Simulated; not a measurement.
# Mg2Ge: the effect of functional

Mg2Ge:

```xyz
3
Lattice="0.0000 3.1890 3.1890 3.1890 0.0000 3.1890 3.1890 3.1890 0.0000" Properties=species:S:1:pos:R:3 pbc="T T T"
Ge    0.0000    0.0000    0.0000
Mg    4.7835    4.7835    4.7835
Mg    1.5945    1.5945    1.5945
```

Alike in all runs:

| Property | Result |
| --- | --- |
| Program | unnamed code |
| Task | band structure |
| Potentials or basis | all-electron LAPW, scalar-relativistic |
| Cutoff | 178 eV (chosen from the basis error) |
| Basis error allowed | 0.002 eV/atom |
| k mesh | 7 × 7 × 7 |
| Occupations | fermi-dirac, width 0.05 eV |
| Spin | no spin polarisation |

```tsv
functional	gap on the mesh (eV)	pressure (GPa)
PBE	?	?
LDA	0.27	-2.2
PBEsol	0.22	-0.4
r2SCAN	0.58	-0.3
```

**Question.** What does the run with functional PBE give?

**Answer.** gap on the mesh 0.28 eV; pressure 1.0 GPa.

Caveats: the mesh misses the band edges, which the band path finds closer together.

Timing: 4 timed runs behind this (inputs of 3 atoms) took 5.5 to 6.1 s of wall time each, on 2 threads of AMD EPYC 7R43 (Zen 3). The hosts were shared with other jobs. The program was a development build.
